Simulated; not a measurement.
Sensitivity of the gradients in Rb4CdBr6 to the input

This input was run with an electronic-structure code:

```yaml
crystal:
  lattice:
    - [6.5565253633, 3.7854116834, 5.4481628098]
    - [-6.5565253633, 3.7854116834, 5.4481628098]
    - [0.0, -7.5708233669, 5.4481628098]
  atoms:
    - { symbol: Rb, position: [0.37201733, 0.12798267, 0.75] }
    - { symbol: Rb, position: [0.75, 0.37201733, 0.12798267] }
    - { symbol: Rb, position: [0.12798267, 0.75, 0.37201733] }
    - { symbol: Rb, position: [0.62798267, 0.87201733, 0.25] }
    - { symbol: Rb, position: [0.25, 0.62798267, 0.87201733] }
    - { symbol: Rb, position: [0.87201733, 0.25, 0.62798267] }
    - { symbol: Rb, position: [0.75, 0.75, 0.75] }
    - { symbol: Rb, position: [0.25, 0.25, 0.25] }
    - { symbol: Cd, position: [0.5, 0.5, 0.5] }
    - { symbol: Cd, position: [0.0, 0.0, 0.0] }
    - { symbol: Br, position: [0.43025489, 0.55902683, 0.21132523] }
    - { symbol: Br, position: [0.21132523, 0.43025489, 0.55902683] }
    - { symbol: Br, position: [0.55902683, 0.21132523, 0.43025489] }
    - { symbol: Br, position: [0.94097317, 0.06974511, 0.28867477] }
    - { symbol: Br, position: [0.28867477, 0.94097317, 0.06974511] }
    - { symbol: Br, position: [0.06974511, 0.28867477, 0.94097317] }
    - { symbol: Br, position: [0.56974511, 0.44097317, 0.78867477] }
    - { symbol: Br, position: [0.78867477, 0.56974511, 0.44097317] }
    - { symbol: Br, position: [0.44097317, 0.78867477, 0.56974511] }
    - { symbol: Br, position: [0.05902683, 0.93025489, 0.71132523] }
    - { symbol: Br, position: [0.93025489, 0.71132523, 0.05902683] }
    - { symbol: Br, position: [0.71132523, 0.05902683, 0.93025489] }
kpoints:
  mp_grid: { grid: [3, 3, 3] }
scf:
  occupations: { method: fermi_dirac, width: 0.02 }
hamiltonian:
  xc: pbe
  pseudopotentials: { kind: paw }
output:
  forces: true
  stress: true
  populations: true
  efg:
    quadrupole_moments_barn: { Rb: 0.1335, Br: 0.2579 }
    contact_densities: true
  write_density: true
  write_potential: true
  elf: true
  volumetric_format: npy
basis:
  ecutwfc: "400 eV"
```

```sh
dft run input.yaml --threads 1 --pin off --max-ram 2560MiB --backend cpu --events-out ev --progress --plain --runs-dir out
```

It converged. Of its output the block on the nuclei alone is shown, without the SCF iterations, energies, forces and stress (one atom of each set):

```
--- PAW observables at the nuclei: V_zz in 10²¹ V/m², potentials from the cell's mean, atoms counted from 1 ---
  atom   1  Rb V_zz =    -2.391081   η = 0.1419   by run symmetry: allowed   C_q = -7.7184 MHz
            electrostatic potential = -5303.826090 V   contact ρ = 361969.688245 e/Å³
  atom   7  Rb V_zz =    -4.546691   η = 0.0000   by run symmetry: allowed   C_q = -14.6768 MHz
            electrostatic potential = -5303.955448 V   contact ρ = 361970.901167 e/Å³
  atom   9  Cd V_zz =    -0.115821   η = 0.0000   by run symmetry: allowed
            electrostatic potential = -7700.735042 V   contact ρ = 1035876.015206 e/Å³
  atom  11  Br V_zz =   +14.905569   η = 0.1318   by run symmetry: allowed   C_q = +92.9510 MHz
            electrostatic potential = -4905.734194 V   contact ρ = 293238.821278 e/Å³
```

(1) Can these gradients be trusted, and how do they compare with a run on standard settings?

Answers

(1) They agree with the standard run. Against the standard input the change is `basis.ecutwfc`: not typed → 400 eV. A site carries the number of its first atom; V_zz in 10²¹ V/m².

| site | atom | V_zz standard | η standard | V_zz here | η here |
| --- | --- | --- | --- | --- | --- |
| Rb1 | 1 | -2.39 | 0.14 | -2.39 | 0.14 |
| Rb7 | 7 | -4.55 | 0.00 | -4.55 | 0.00 |
| Cd | 9 | -0.12 | 0.00 | -0.12 | 0.00 |
| Br | 11 | 14.91 | 0.13 | 14.91 | 0.13 |

All printed values agree. SCF iterations: 7 and 7. New warnings: cutoff below recommended. In the changed run the cutoff of 400 eV lies below the one recommended for these PAW files, yet the gradients stay close to the reference.

On the reference run: Without spin–orbit coupling (the program notes it for Cd and Rb) the gradients can shift by some per cent, and by up to a factor of two, as the program warns.

Of two timed runs behind this (inputs of 22 atoms), the shorter took 31 s of wall time and the longer 36 s, on one thread of Intel Xeon 6975P-C (Granite Rapids). The hosts were shared, and the program was a development build.
